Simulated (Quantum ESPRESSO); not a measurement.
ZrS: Hubbard U from linear response under several settings

```
Zr S
1.0
     0.00000    2.62500    2.62500
     2.62500    0.00000    2.62500
     2.62500    2.62500    0.00000
Zr S
1 1
Direct
  0.00000 0.00000 0.00000
  0.50000 0.50000 0.50000
```

All runs used Quantum ESPRESSO 7.5; occupations cold, width 0.272 eV.

```tsv
level	potentials	k mesh (s: shifted)	geometry	spin	cutoff (eV)	projectors	U typed (eV)	q mesh	with V	state	U computed (eV)
PBE+U	PseudoDojo 0.4.1 SR PBE standard	4 × 4 × 4	volume scaled by 0.8	collinear spin, ferromagnetic start	898	ortho-atomic	8.0	2 × 2 × 2	yes	metal	Zr 2.2, S 2.4
PBEsol+U	GBRV 1.5 PBEsol	8 × 8 × 8	given cell	no spin polarisation	612	atomic	0.0	2 × 2 × 2	no	metal	?
```

Q: What stands in the row left open?

A: U computed Zr 2.2 eV.

Caveats: some runs use coarse meshes; U without spin polarisation on a metal has little footing (some runs).

For the row left open. Caveat: U without spin polarisation on a metal has little footing.

Run times: of two timed runs behind this (inputs of 2 atoms), the shorter needed 3 min of wall time and the longer 41 min, on one thread of Arm Neoverse V1 or Arm Neoverse V2. The hosts were shared, so the times are rough.
